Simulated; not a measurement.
# MgH₂SeO₅: Mg-25 NMR of the central transition

Cell: a computed structure from the Materials Project (it need not be an observed phase), atoms as given.

Space group C2/c (No. 15); a = 7.0391, b = 8.2413, c = 7.7828 Å, β = 116.16°.

```csv
site,Wyckoff,site symmetry,x,y,z
Mg,4d,-1,0.2500,0.7500,0.0000
H,8f,1,0.0826,0.0504,0.2041
Se,4e,2,0.5000,0.9154,0.7500
O9,8f,1,0.5192,0.8009,0.5833
O13,8f,1,0.7173,0.0328,0.8491
O17,4e,2,0.5000,0.3772,0.7500
```

One atom of each set is listed; the run and its k-mesh use a cell of 18 atoms with edges of 5.42, 5.42, 7.78 Å.

Computed with an electronic-structure code: DFT, PBE, plane waves and PAW, scalar-relativistic, 420 eV cutoff, Γ-centred 5×5×3 k-points, Fermi–Dirac smearing 0.02 eV.

Mg-25 has I = 5/2 and Q = 199.4 mb (Pyykkö 2018); at 18.8 T its Larmor frequency is ν₀ = 49.0 MHz. Only the quadrupole interaction is simulated: positions count from each site's isotropic chemical shift, and J coupling is left out, as are shift anisotropy and dipolar coupling, which fast spinning averages.

Q: Simulate the second-order pattern (fast magic-angle spinning, Gaussian broadening 0.3 kHz) of site Mg (6 O at 2.04–2.23 Å).

A: The calculation gives C_Q = 6.38 MHz and η = 0.47, so ν_Q = 0.956 MHz and the centre of gravity lies at -109 ppm (-5.34 kHz).

| offset (kHz) | height |
| --- | --- |
| -13.54 | 0 |
| -13.09 | 1 |
| -12.65 | 8 |
| -12.20 | 9 |
| -11.76 | 9 |
| -11.31 | 9 |
| -10.87 | 9 |
| -10.42 | 10 |
| -9.97 | 23 |
| -9.53 | 31 |
| -9.08 | 33 |
| -8.64 | 36 |
| -8.19 | 40 |
| -7.75 | 47 |
| -7.30 | 78 |
| -6.86 | 100 |
| -6.41 | 75 |
| -5.97 | 68 |
| -5.52 | 66 |
| -5.08 | 68 |
| -4.63 | 72 |
| -4.19 | 86 |
| -3.74 | 97 |
| -3.30 | 72 |
| -2.85 | 61 |
| -2.40 | 55 |
| -1.96 | 50 |
| -1.51 | 47 |
| -1.07 | 44 |
| -0.62 | 31 |
| -0.18 | 2 |
| 0.27 | 0 |

The largest force is 0.3 eV/Å, so the atoms aren't at the calculated equilibrium and relaxing them would move these values.

Timing: the run behind this (18 atoms in its input) took 44 s of wall time on one thread of Arm Neoverse V1. Launch command: `dft run input.yaml --threads 1 --pin off --max-ram 2560MiB --backend cpu --events-out ev --progress --plain --runs-dir out`. The host was shared, so the time is rough. The program was a development build.
